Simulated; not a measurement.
**CsH: single point with HSE06 form with a typed share of exact exchange**

The system is CsH.

```
Cs H
1.0
     0.00000    3.18800    3.18800
     3.18800    0.00000    3.18800
     3.18800    3.18800    0.00000
Cs H
1 1
Direct
  0.00000 0.00000 0.00000
  0.50000 0.50000 0.50000
```

| Property | Result |
| --- | --- |
| Program | unnamed code |
| Task | single point |
| Functional | HSE06 form with a typed share of exact exchange |
| Potentials or basis | built-in PAW |
| Cutoff | 420 eV (not typed: the program's choice for these potentials) |
| k mesh | 4 × 4 × 4 |
| Occupations | fermi-dirac, width 0.05 eV |
| Spin | no spin polarisation |

```json
{"Pressure": "0.1 GPa", "Band gap on the k mesh": "3.28 eV, direct"}
```

Levels at points of the mesh, in eV from the valence-band top:
```csv
k point,band 1,band 2,band 3,band 4,band 5,band 6,band 7,band 8,band 9
"(0.00, 0.00, 0.00)",-22.86,-8.31,-8.31,-8.31,-1.77,6.38,6.38,6.38,7.02
"(0.00, 0.00, -0.50)",-22.77,-9.21,-8.41,-8.41,0.00,3.28,5.88,5.88,8.36
"(0.00, -0.50, -0.50)",-22.75,-9.05,-8.59,-8.59,-1.21,4.23,6.70,9.32,9.35
```

It took 8 s on 2 threads of Arm Neoverse V2, on a shared host, peak memory 0.67 GiB.

Caveat: the k mesh is coarse (spacing up to 0.43 Å⁻¹), so the values aren't converged, least of all with exact exchange; spin-orbit coupling is left out, which moves the levels of the heavy elements; the PAW data sets come from PBE, with cores solved anew for the run's functional, which leaves a small shift of forces and pressure; the thresholds are loose for stress. A k mesh can miss the band edges.
